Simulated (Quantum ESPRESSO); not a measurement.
**VRu under changes of volume**

One of the cells (13.547 Å³/atom); the others are scaled copies at fixed shape and fractional positions:

```xyz
2
Lattice="2.9440 0.0000 0.0000 0.0000 2.9440 0.0000 0.0000 0.0000 3.1260" Properties=species:S:1:pos:R:3 pbc="T T T"
Ru    0.0000    0.0000    0.0000
V     1.4720    1.4720    1.5630
```

* Program: Quantum ESPRESSO 7.5
* Functional: PBE
* Potentials or basis: SSSP 1.3 efficiency PBE
* Cutoff: 816 eV
* Density cutoff: 5987 eV
* k mesh: 9 × 9 × 9
* Occupations: fermi-dirac, width 0.05 eV
* Spin: collinear spin, ferromagnetic start
* Starting moments: [1.0, 2.0] μB

```tsv
volume (Å³/atom)	energy over the lowest point (meV/atom)	pressure (GPa)	moment (μB per cell)
12.734	46.07	18.3	0.00
13.005	?	?	?
13.276	6.09	5.8	0.00
13.547	0.00	0.9	0.50
13.818	2.04	-3.7	0.57
14.089	11.65	-7.9	0.62
14.360	28.02	-11.6	0.66
```

Question: What does the run at 13.005 Å³/atom give?

Answer: Energy over the lowest point 20.81 meV/atom; pressure 11.8 GPa; moment 0.00 μB per cell.

Worked out: A Birch-Murnaghan fit of order 3 (a polynomial in V^(-2/3)) to the other rows has its minimum at 13.61 Å³/atom with B0 = V·E''(V) = 238 GPa and B' = 3.6 at fixed shape and positions, which overstates the stiffness. It gives 21.17 meV/atom at 13.005 Å³/atom, against the run's 20.81, and -dE/dV = 11.7 GPa, against 11.8. The moment follows no smooth curve through the other rows.

Energies are extrapolated to zero smearing.

Run times: 7 timed runs behind this (PBE single point; inputs of 2 atoms) needed 51 s to 1.8 min of wall time each (median 56 s), on 2 MPI ranks of Arm Neoverse V2. Launch command: `OMP_NUM_THREADS=1 mpirun -n 2 pw.x -nk 2 -in pw.in > pw.out`. The hosts were shared with other jobs, which can slow a run.
